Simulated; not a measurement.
Trial structures of MnGa4: starts and ends

The calculation used DFT PBE, scalar-relativistic, plane waves, PAW. Settings: cutoff 420 eV, Γ-centred meshes spaced at most about 0.3 Å⁻¹, and about 0.25 Å⁻¹ or finer for metals (2π included), Gaussian smearing. Collinear spin in cells that started with moments and kept them past the coarse steps, no spin elsewhere.

Each guess was relaxed in cell and atoms at zero pressure, within the symmetry of its start. Temperature and zero-point effects are left out. Coordination counts all near atoms (those within 1.25 times the shortest distance at each site; a plus sign parts nearer from farther groups; a slash parts the counts of unlike sites).

```tsv
guess	made from	start group	V start (Å³/atom)	end group	V end (Å³/atom)	coordination at the end	gap on mesh (eV)	largest moment (μB)	E over the lowest end (meV/atom)
1	a Materials Project cell	Im-3m	17.0	Im-3m	17.5	Mn 8, Ga 2+6	0	0.7	0
2	random cell	P4/mmm	19.1	P4/mmm	20.7	Mn 2+8, Ga 3+2	0	4.2	583
3	random cell	P6/mmm	17.4	P6/mmm	25.9	Mn 2, Ga 6/2+6	0	3.9	735
4	random cell	P-3m1	16.9	?	?	?	?	?	?
```

Guess 4 as it starts:

```cif
data_structure
_symmetry_space_group_name_H-M 'P 1'
_symmetry_Int_Tables_number 1
_cell_length_a 3.5127
_cell_length_b 3.5127
_cell_length_c 7.9073
_cell_angle_alpha 90.000
_cell_angle_beta 90.000
_cell_angle_gamma 120.000
_cell_volume 84.50
loop_
_atom_site_label
_atom_site_type_symbol
_atom_site_fract_x
_atom_site_fract_y
_atom_site_fract_z
_atom_site_occupancy
Mn1 Mn 0.00000 0.00000 0.00000 1
Ga1 Ga 0.33333 0.66667 0.12835 1
Ga2 Ga 0.66667 0.33333 0.87165 1
Ga3 Ga 0.00000 0.00000 0.31662 1
Ga4 Ga 0.00000 0.00000 0.68338 1
```

Question: Fill in the missing row: what does this guess relax into, and where does it rank?

Answer: It ends in space group P-3m1 (No. 164), with a = 4.007 Å, c = 7.322 Å, 20.4 Å³/atom and no gap, with moments up to 2.6 μB. It lies 275 meV/atom over the lowest end, above guess 1 and below guess 2. Counting all near atoms, this end has Mn 8, Ga 2+3/6+3 and the lowest (guess 1) has Mn 8, Ga 2+6.

```cif
data_structure
_symmetry_space_group_name_H-M 'P-3m1'
_symmetry_Int_Tables_number 164
_cell_length_a 4.0066
_cell_length_b 4.0066
_cell_length_c 7.3215
_cell_angle_alpha 90.000
_cell_angle_beta 90.000
_cell_angle_gamma 120.000
_cell_volume 101.79
loop_
_atom_site_label
_atom_site_type_symbol
_atom_site_symmetry_multiplicity
_atom_site_Wyckoff_symbol
_atom_site_fract_x
_atom_site_fract_y
_atom_site_fract_z
_atom_site_occupancy
Mn1 Mn 1 a 0.00000 0.00000 0.00000 1
Ga1 Ga 2 d 0.33333 0.66667 0.14207 1
Ga2 Ga 2 c 0.00000 0.00000 0.33474 1
```

The zero of energy is the elements' standard structures at the same level; no fitted shifts are applied.

Question: Is the lowest end bound against the elements?

Answer: Yes: its formation energy is −0.16 eV/atom. Whether it is stable depends on the other phases of the system, which aren't compared here.

The magnetic state reached may not be the lowest. Cells relaxed within their symmetry can be saddle points. Some candidate types were left out of the draw beforehand, so a known form may be missing.

Run times: 4 of the runs behind this (PBE cell relaxation; inputs of 5 atoms) needed 32 s to 1.9 min of wall time each, on one thread of AMD EPYC 9R45 (Zen 5). Launch command: `dft run input.yaml --threads 1 --pin off --max-ram 2560MiB --backend cpu --events-out ev --progress --plain --runs-dir out`. The hosts were shared, so the times are rough. The program was a development build.
